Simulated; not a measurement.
**One structure, 3 elements: SiO2, SnO2, PbO2**

Plane-wave DFT with scalar-relativistic PAW potentials, cutoff 500 eV, Γ-centred meshes chosen by cell and gap, Gaussian smearing with energies taken to zero width. Every cell was relaxed (cell and atoms) in a run of its own, within the symmetry of its start. Functional: r2SCAN.

All members share space group P4_2/mnm and the same sites; only the element on one set of sites changes (Si, Sn, Pb). Members needn't be the stable form of their composition. Energies over the elements, where given, are against the elements' standard states in the same functional (H₂, N₂, O₂ and halogens uncorrected, Hg as a solid). The first member:

Space group P4_2/mnm (No. 136). a = 4.185 Å, b = 4.185 Å, c = 2.669 Å, α = 90.00°, β = 90.00°, γ = 90.00°
```json
{"atom": "Si", "site": "2a", "symmetry": "m.mm", "x": "0.5000", "y": "0.5000", "z": "0.5000"}
{"atom": "O", "site": "4f", "symmetry": "m.2m", "x": "0.6939", "y": "0.6939", "z": "0.0000"}
```

| compound | V (Å³/atom) | a (Å) | c (Å) | gap on mesh (eV) | energy over elements (eV/atom) |
| --- | --- | --- | --- | --- | --- |
| SiO2 | 7.79 | 4.185 | 2.669 | 6.51 | -2.879 |
| PbO2 | 14.10 | 4.987 | 3.403 | 0.06 | -0.964 |

Question: Predict the member with Sn.

Answer: V (Å³/atom) 12.08, a (Å) 4.759, c (Å) 3.201, gap on mesh (eV) 1.77, energy over elements (eV/atom) -1.869. Interpolating linearly in period between Si and Pb would give 12.00 Å³/atom (0.7 % too small) and a gap of 2.21 eV, with -1.603 eV/atom over the elements. Over the whole series the volume grows at each step down the group; the gap narrows; binding against the elements weakens.

Spin-orbit coupling is left out, which matters for the bands of heavy elements. For Tl, Pb and Bi spin-orbit coupling shifts energies too.

Time and hardware: 6 timed runs behind this took 3 s to 2 min of wall time each (median 19 s), on 1 to 2 threads of various Arm Neoverse and Intel Xeon processors (where recorded). Launch command of the longest: `dft run input.yaml --threads 2 --pin off --max-ram 5120MiB --backend cpu --events-out ev --progress --plain --runs-dir out`. Some hosts were shared with other jobs. The program was a development build.
